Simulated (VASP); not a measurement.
Set up this calculation in VASP 6.6.1, as the native input.

```yaml
Task: relaxation of cell and atoms
Functional: r2SCAN
Potentials_or_basis: VASP PAW PBE potentials, release 64 (Ca_sv, Cl)
Cutoff: 600 eV
k_mesh: 6 × 6 × 6
Occupations: gaussian, width 0.02 eV
Spin: no spin polarisation
Dipole_correction: no
Further_INCAR_settings: ALGO = Normal; EDIFF = 1e-06; IBRION = 2; EDIFFG = -0.005; NSW = 100; ISIF = 3
```

CaCl2:

```
CELL_PARAMETERS angstrom
0.00000 3.35497 3.35497
3.35497 0.00000 3.35497
3.35497 3.35497 0.00000
ATOMIC_POSITIONS crystal
Ca 0.00000 0.00000 0.00000
Cl 0.25000 0.25000 0.25000
Cl 0.75000 0.75000 0.75000
```

The cell comes from a database or a generator and needn't be the stable form of this composition.

These files were run (other wordings do the same):

POSCAR

```
CaCl2
1.0
    0.0000000000      3.3549712600      3.3549712600
    3.3549712600      0.0000000000      3.3549712600
    3.3549712600      3.3549712600      0.0000000000
Ca Cl
1 2
Direct
    0.0000000000      0.0000000000      0.0000000000
    0.2500000000      0.2500000000      0.2500000000
    0.7500000000      0.7500000000      0.7500000000
```

INCAR.step1

```
PREC     = Accurate       # precision mode
ENCUT    = 600            # plane-wave cutoff, eV
ISMEAR   = 0              # smearing method
SIGMA    = 0.02           # smearing width, eV
LREAL    = F              # projectors in reciprocal space
LASPH    = T              # aspherical terms in the spheres
NELM     = 100            # most SCF steps
GGA      = PE             # functional
ALGO     = Normal         # electronic algorithm
EDIFF    = 1E-4           # SCF threshold, eV
LWAVE    = T              # write WAVECAR
LCHARG   = F              # write CHGCAR
```

INCAR.step2

```
PREC     = Accurate       # precision mode
ENCUT    = 600            # plane-wave cutoff, eV
EDIFF    = 1E-6           # SCF threshold, eV
ISMEAR   = 0              # smearing method
SIGMA    = 0.02           # smearing width, eV
LREAL    = F              # projectors in reciprocal space
LASPH    = T              # aspherical terms in the spheres
NELM     = 100            # most SCF steps
ALGO     = Normal         # electronic algorithm
ISIF     = 3              # what is computed and relaxed
LWAVE    = F              # write WAVECAR
LCHARG   = F              # write CHGCAR
METAGGA  = R2SCAN         # meta-GGA
LMIXTAU  = T            
IBRION   = 2              # ionic algorithm
NSW      = 100            # ionic steps
EDIFFG   = -0.005         # ionic threshold
ISTART   = 1
```

KPOINTS

```
Automatic mesh
0
Gamma
  6 6 6
```

Potentials or basis: VASP PAW PBE potentials, release 64 (Ca_sv, Cl).

The run is started by

```bash
$ cat potpaw_PBE.64/Ca_sv/POTCAR potpaw_PBE.64/Cl/POTCAR > POTCAR
$ cp INCAR.step1 INCAR
$ mpirun -np 1 vasp_std > vasp.out
$ cp INCAR.step2 INCAR
$ mpirun -np 1 vasp_std > vasp.out
```

It gave:

- Relaxed volume: 25.15 Å³/atom
- Relaxed cell: a = 4.743 Å, b = 4.743 Å, c = 4.743 Å, α = 60.00°, β = 60.00°, γ = 60.00°
- Space group after relaxing (to 0.05 Å): Fm-3m (No. 225)
- Energy gained by relaxing: 0.0 meV/atom
- Ionic steps: 2
- Pressure after relaxing: 0.0 GPa
- Band gap on the k mesh: 5.39 eV, direct

Caveat: the PAW data sets were made with another functional, which shifts forces and pressure a little.

Run time: 2.2 min on 1 thread of AMD EPYC 9R45 (Zen 5) (shared host), peak memory 0.23 GiB.
